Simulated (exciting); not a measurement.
TaRu:

```
CELL_PARAMETERS angstrom
3.18700 0.00000 0.00000
0.00000 3.18700 0.00000
0.00000 0.00000 3.18700
ATOMIC_POSITIONS crystal
Ta 0.50000 0.50000 0.50000
Ru 0.00000 0.00000 0.00000
```

```yaml
Program: exciting sodium
Task: single point
Functional: PBEsol
Potentials_or_basis: all-electron LAPW+lo, shipped species files, valence relativity iora*
rgkmax: 9
k_mesh: 8 × 8 × 8
Occupations: fermi-dirac, width 0.05 eV
Spin: no spin polarisation
gmaxvr_cutoff_of_density_and_potential: 14 1/bohr
lmaxapw_and_lmaxmat: 10
lmaxvr: 8
nempty: 18
Valence_relativity: iora*
epsengy: 1e-05 Ha
epspot: 1e-05 Ha
maxscl: 60
Muffin-tin_radii: Ta 2.3, Ru 2.3 bohr
```

On this cell: largest force zero by symmetry; band gap on the k mesh none (metal or under the smearing width).

The same run follows on a disturbed copy (atoms moved at random, drawn with an rms of 0.05 Å):

```xyz
2
Lattice="3.1870 0.0000 0.0000 0.0000 3.1870 0.0000 0.0000 0.0000 3.1870" Properties=species:S:1:pos:R:3 pbc="T T T"
Ta    1.5433    1.5920    1.6157
Ru   -0.0075   -0.0529    0.0197
```

Q: What does the disturbed cell give?

A: The energy (extrapolated to zero smearing) moves by +3.8 meV/atom; largest force 0.243 eV/Å; band gap on the k mesh none (metal or under the smearing width).

Forces in eV/Å, atoms in the order of the input:
```
Ta   0.157 -0.185 -0.010
Ru  -0.157  0.185  0.010
```

Caveats: the free energy is that total less TS from the occupations.

Of two timed runs behind this (PBEsol single point; inputs of 2 atoms), the shorter took 74 s of wall time and the longer 20 min, on one thread of Arm Neoverse V2. Launch command: `OMP_NUM_THREADS=1 exciting_smp`. The hosts were shared with other jobs, which can slow a run.
